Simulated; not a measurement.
## A run on Ge2Pt that went wrong

Intended: Ge2Pt, PBE, plane waves and PAW. The input:

```yaml
crystal:
  lattice:
    - [5.779, 0.0, 0.0]
    - [0.0, 6.197, 0.0]
    - [0.0, 0.0, 2.914]
  atoms:
    - { symbol: Ge, position: [0.1816824278, 0.6434528625, -0.0103599918] }
    - { symbol: Ge, position: [0.8046762936, 0.3548953392, -0.1191454772] }
    - { symbol: Ge, position: [0.3464897853, 0.108348362, 0.4165475943] }
    - { symbol: Ge, position: [0.6810801931, 0.8939669439, 0.43651993] }
    - { symbol: Pt, position: [0.0092497429, 0.00460726, 0.0734776286] }
    - { symbol: Pt, position: [0.5164030985, 0.4938874464, 0.48581413] }
basis:
  ecutwfc: 420
kpoints:
  mp_grid: { grid: [4, 4, 8] }
hamiltonian:
  xc: pbe
scf:
  occupations: { method: gaussian, width: 0.1 }
output:
  forces: true
  stress: true
  eigenvalues: true
relax:
  adjacent_minimum: "off"
  f_tol: 0.005
  max_steps: 2
  cell: { stress_tol: 0.05 }
```

Command:

```bash
dft run input.yaml --threads 1 --pin off --max-ram 2560MiB --backend cpu --events-out ev --progress --plain --runs-dir out
```

Output, shortened (HF is the Harris–Foulkes energy, dr2 the density residual in eV):

```text
Basis set: ecut = 420 eV, 2031 PW (Γ), exchange–correlation on 80×90×40 points (8 copies of the dense FFT grid, shifted against one another)
Bands: 56, of which v1, the nominal top of the filled ones, is band 46 counted from 1 (45 counted from 0)
Symmetry: 1 space group operations
Space group: P1 (ITA 1), of the structure as read, at distance tolerance 4.7e-5 Å
k-points: 68 of 128 (time reversal used)
Initial density: superposition of atomic densities, corrected by the library's trained network
SCF iter   1: HF=-42226.251870 eV  Δρ=4.73e-3  dr2=3.09e-2
SCF iter   2: HF=-42226.251575 eV  Δρ=2.34e-3  dr2=9.46e-3
SCF iter   3: HF=-42226.250878 eV  Δρ=4.84e-4  dr2=5.83e-4
SCF iter   4: HF=-42226.250829 eV  Δρ=1.54e-4  dr2=5.88e-5
   ...
SCF 1 converged in 8 iterations: F = -42226.250839 eV  dr2 = 1.98e-8
relax step   1: F+E_penalty+E_count = -42226.25083884 eV  Δ(F+E_penalty+E_count) = +0.000e0 eV  max|allowed force component| = 3.831e0 eV/Å  Δτ_max = 0.0000 Å  P = +14.899 GPa  Ω = 104.358 Å³  (8 SCF iters, dr2 threshold 1.00e-7 eV, accepted)
Crystal: 6 atoms, lattice volume = 110.092 Å³
Basis set: ecut = 420 eV, 2133 PW (Γ), exchange–correlation on 80×90×40 points (8 copies of the dense FFT grid, shifted against one another)
Initial density: handed on by an earlier stage of this run
SCF iter  11: HF=-42227.677731 eV  Δρ=5.41e-7  dr2=4.12e-10
SCF iter  12: HF=-42227.677731 eV  Δρ=1.90e-7  dr2=7.42e-11
SCF iter  13: F=-42227.677731 eV  HF=-42227.677731 eV  Δρ=6.24e-8  dr2=8.27e-12
SCF 2 converged in 13 iterations: F = -42227.677731 eV  dr2 = 8.27e-12
relax step   2: F+E_penalty+E_count = -42227.67773105 eV  Δ(F+E_penalty+E_count) = -1.427e0 eV  max|allowed force component| = 1.241e0 eV/Å  Δτ_max = 0.1946 Å  P = +0.356 GPa  Ω = 110.092 Å³  energy of the carried Pulay correction = -1.980e-3 eV  (13 SCF iters, accepted)
Step failed. What follows is not a result of the run: it is the report of the last solve that finished, which converged after 13 SCF iterations.
Free energy (F): -42227.677731 eV
E sigma→0 (E₀):  -42227.670220 eV
Entropy (-TS):   -0.015022 eV (-2.504 meV/atom)
Fermi energy:    13.613756 eV
--- Forces (eV/Å), atoms counted from 1 ---
  atom   1  Ge     0.18537120    -0.06726314     0.01544972
  atom   2  Ge     0.72938473    -0.21284646     0.71738743
  atom   3  Ge    -0.15049593     0.58141588     0.53401822
  atom   4  Ge     0.08133551    -0.52878270     0.49515962
  atom   5  Pt    -0.08267907     0.06448733    -1.24131845
  atom   6  Pt    -0.76291609     0.16298902    -0.52069662
--- Stress (GPa, compression-positive) ---
        1.259370      -0.349410       1.067302
       -0.349410      -0.306523      -0.356178
        1.067302      -0.356178      -0.047129
  P = ⅓ Tr σ = 0.3019 GPa (3.019 kbar)
```

Task: What is wrong, and how is it cured?

Result: The fault is a relaxation cut at too few steps. Forces or stress still stood over their tolerances at the last step allowed. The cure is more steps.

Fix:

```diff
 relax:
-  max_steps: 2
+  max_steps: 100
```

With the mended input the run converges and gives a pressure of -0.01 GPa, a largest force of 0.002 eV/Å, no gap.

The mended run took 4.4 min on 1 thread of Intel(R) Xeon(R) Processor @ 2.70GHz, with other jobs on the host, peak memory 0.6 GiB.